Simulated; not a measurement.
The system is ScAs.

```
CELL_PARAMETERS angstrom
0.00000 2.73200 2.73200
2.73200 0.00000 2.73200
2.73200 2.73200 0.00000
ATOMIC_POSITIONS crystal
As 0.50000 0.50000 0.50000
Sc 0.00000 0.00000 0.00000
```

Program: an electronic-structure code. Alike in all runs: task band structure; potentials or basis built-in PAW; cell as given; cutoff (eV) 420; smearing fermi-dirac 0.05 eV.

Task: Order these runs on this cell by their pressure, lowest first.
A. level HSE06; spin off; k mesh 4 × 4 × 4; points for each segment of the path 4; mesh quality coarse
B. level LDA; spin SOC, no magnetisation; k mesh 6 × 6 × 6; points for each segment of the path 14; mesh quality not flagged
C. level PBEsol; spin off; k mesh 8 × 8 × 8; points for each segment of the path 14; mesh quality not flagged

Result: B (-5.3 GPa), C (-2.5 GPa), A (0.1 GPa).

Caveats: some runs use coarse meshes; the PAW data sets come from PBE, with cores solved anew for the run's functional, which leaves a small shift of forces and pressure; the thresholds are loose for stress (some runs).

Runs at the PBE level aren't shown here.

Wall time of the runs with 2 atoms in the input: PBEsol band structure, 0.9 s; LDA band structure with spin-orbit coupling, 4.5 s; HSE06 band structure, 51 s. They ran on 2 threads of Intel Xeon 6975P-C (Granite Rapids). Each time covers all that its run computed. The hosts were shared, so the times are rough. The program was a development build.
